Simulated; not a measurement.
Input and command of a calculation (plane waves; scalar-relativistic PAW potentials unless the input names others):

```yaml
crystal:
  lattice:
    - [5.6676, 0.0, 0.0]
    - [0.0, -5.6676, 0.0]
    - [0.0, 0.0, -5.6676]
  atoms:
    - { symbol: Zn, position: [-0.0374289001, 0.4625710999, 0.5] }
    - { symbol: Zn, position: [0.5, 0.0, 0.5] }
    - { symbol: Zn, position: [0.5, 0.5, 0.0] }
    - { symbol: Zn, position: [0.0, 0.0, 0.0] }
    - { symbol: Se, position: [0.75, 0.75, 0.75] }
    - { symbol: Se, position: [0.25, 0.25, 0.75] }
    - { symbol: Se, position: [0.25, 0.75, 0.25] }
    - { symbol: Se, position: [0.75, 0.25, 0.25] }
basis:
  ecutwfc: 420
kpoints:
  mp_grid: { grid: [6, 6, 6] }
hamiltonian:
  xc: pbe
scf:
  occupations: { method: gaussian, width: 0.05 }
  max_iter: 50
output:
  forces: true
  eigenvalues: true
  stress: true
total_charge: 0.5
```

```bash
dft run input.yaml --threads 2 --pin off --max-ram 5120MiB --backend cpu --events-out ev --progress --plain --runs-dir out
```

Abridged log:
```
Basis set: ecut = 420 eV, 3575 PW (Γ), exchange–correlation on 80×80×80 points (8 copies of the dense FFT grid, shifted against one another)
Bands: 67, of which v1, the nominal top of the filled ones, is band 56 counted from 1 (55 counted from 0)
Symmetry: 2 space group operations
k-points: 68 of 216 (time reversal used)
SCF iter   1: F=—  HF=-35161.275649 eV  |F-HF|=—  |Δ(HF+E_count)|=         —  Δρ=1.88e-2  dr2=4.16e-1  ethr=1.77e-3  ⟨swp⟩=6.5  Hψ=18321  notcnv=0  defer=12
SCF iter   2: F=—  HF=-35161.219887 eV  |F-HF|=—  |Δ(HF+E_count)|=   5.58e-2  Δρ=1.65e-2  dr2=2.68e-1  ethr=3.73e-4  ⟨swp⟩=3.0  Hψ=8506  notcnv=0  defer=349
SCF iter   3: F=—  HF=-35161.099310 eV  |F-HF|=—  |Δ(HF+E_count)|=   1.21e-1  Δρ=3.60e-3  dr2=1.68e-2  ethr=2.40e-4  ⟨swp⟩=2.1  Hψ=7888  notcnv=0  defer=355
SCF iter   4: F=—  HF=-35161.092124 eV  |F-HF|=—  |Δ(HF+E_count)|=   7.19e-3  Δρ=6.20e-4  dr2=1.29e-3  ethr=1.51e-5  ⟨swp⟩=2.0  Hψ=6714  notcnv=0  defer=355
SCF iter   5: F=—  HF=-35161.092043 eV  |F-HF|=—  |Δ(HF+E_count)|=   8.04e-5  Δρ=2.49e-4  dr2=2.43e-4  ethr=1.16e-6  ⟨swp⟩=2.0  Hψ=7991  notcnv=0  defer=355
SCF iter   6: F=—  HF=-35161.091970 eV  |F-HF|=—  |Δ(HF+E_count)|=   7.32e-5  Δρ=1.44e-4  dr2=8.90e-5  ethr=2.18e-7  ⟨swp⟩=2.0  Hψ=7991  notcnv=0  defer=355
SCF iter   7: F=—  HF=-35161.091879 eV  |F-HF|=—  |Δ(HF+E_count)|=   9.06e-5  Δρ=9.09e-5  dr2=1.85e-5  ethr=7.98e-8  ⟨swp⟩=2.0  Hψ=6359  notcnv=0  defer=355
SCF iter   8: F=—  HF=-35161.091873 eV  |F-HF|=—  |Δ(HF+E_count)|=   6.43e-6  Δρ=3.31e-5  dr2=2.19e-6  ethr=1.66e-8  ⟨swp⟩=2.0  Hψ=6360  notcnv=0  defer=355
SCF iter   9: F=—  HF=-35161.091873 eV  |F-HF|=—  |Δ(HF+E_count)|=   3.34e-7  Δρ=7.85e-6  dr2=2.09e-7  ethr=1.96e-9  ⟨swp⟩=2.0  Hψ=6360  notcnv=0  defer=355
SCF iter  10: F=-35161.091873 eV  HF=-35161.091873 eV  |F-HF|=1.73e-8  |Δ(HF+E_count)|=   3.91e-8  Δρ=2.18e-6  dr2=2.10e-8  ethr=8.97e-11  ⟨swp⟩=9.3  Hψ=21921  notcnv=0
SCF 1 converged in 10 iterations: F = -35161.091873 eV  dr2 = 2.10e-8
SCF converged after 10 iterations
Free energy (F): -35161.091873 eV
Harris-Foulkes:  -35161.091873 eV  (|F-HF|=1.73e-8)
Internal energy: -35161.087967 eV  (E = F + TS)
E sigma→0 (E₀):  -35161.089920 eV
Entropy (-TS):   -0.003906 eV (-0.488 meV/atom)
Fermi energy:    6.376382 eV
--- Forces (eV/Å), atoms counted from 1 ---
  atom   1  Zn     1.42996557    -1.42996557    -0.97045301
  atom   2  Zn    -0.18224685     0.18224685     0.00980758
  atom   3  Zn    -0.17878914    -0.22532939     0.00237795
  atom   4  Zn     0.22532939     0.17878914     0.00237795
  atom   5  Se     0.03951331     0.06826907     0.04808269
  atom   6  Se    -0.06826907    -0.03951331     0.04808269
  atom   7  Se    -0.28906799     0.28906799    -0.26536624
  atom   8  Se    -0.97644259     0.97644259     1.12507308
--- Stress (GPa, compression-positive) ---
        2.276415      -0.775918      -1.361755
       -0.775918       2.276415       1.361755
       -1.361755       1.361755       2.721357
  P = ⅓ Tr σ = 2.4247 GPa (24.247 kbar)
```

Task: What should be changed?

Result: The fault is a net charge on a solid that should be neutral, 0.5 electrons a cell too few, offset by a uniform background, so that energy and pressure hang on that convention (total_charge: not typed → 0.5, the first being the value of the sound run). Setting it back cures it. The run converged all the same, with a total energy on another zero, pressure 2.42 GPa (with the neutralising background of the charged cell), largest force 2.243 eV/Å, no gap on the mesh, so convergence alone doesn't show that an input is right. A reference run from the same start on usual settings converged with pressure 2.78 GPa, largest force 2.314 eV/Å, gap on the mesh 1.19 eV.

Time: 41 s on 2 threads of Intel(R) Xeon(R) Platinum 8375C CPU @ 2.90GHz (Ice Lake) (shared host), peak memory 0.88 GiB.